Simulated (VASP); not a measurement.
The system is HfPt.

```
Hf Pt
1.0
     3.33620    0.00000    0.00000
     0.00000    3.33620    0.00000
     0.00000    0.00000    3.33620
Hf Pt
1 1
Direct
  0.00000 0.00000 0.00000
  0.50000 0.50000 0.50000
```

* Program: VASP 6.6.1
* Task: relaxation of cell and atoms
* Functional: PBE
* Dispersion: D3(BJ)
* Potentials or basis: VASP PAW PBE potentials, release 64 (Hf_pv, Pt)
* Cutoff: 600 eV
* k mesh: 16 × 16 × 16
* Occupations: gaussian, width 0.1 eV
* Spin: no spin polarisation

At the start: pressure -6.7 GPa; volume 18.57 Å³/atom.

How do energy, volume and symmetry change on relaxing?

Over 3 steps the energy falls by 15.0 meV/atom and the volume is 17.89 Å³/atom (-3.6 %); space group Pm-3m (No. 221, to 0.05 Å).

Step by step:
```
step  energy change (eV)  largest force (eV/Å)  pressure (GPa)  volume (Å³)
   1              0.0000                0.0000           -6.72        37.13
   2              0.1070                0.0000           17.74        33.10
   3             -0.0300                0.0000           -0.16        35.79
```

Final structure:
```
Hf Pt
1.0
     3.29548    0.00000    0.00000
     0.00000    3.29548    0.00000
     0.00000    0.00000    3.29548
Hf Pt
1 1
Direct
  0.00000 0.00000 0.00000
  0.50000 0.50000 0.50000
```

Caveat: pairwise dispersion overbinds metals, which lowers pressure and volume.

Cost: the PBE+D3(BJ) cell relaxation behind this (2 atoms in its input) took 77 s of wall time on one MPI rank of Intel Xeon 6975P-C (Granite Rapids). Launch command: `mpirun -np 1 vasp_std > vasp.out`. The host was shared with other jobs.
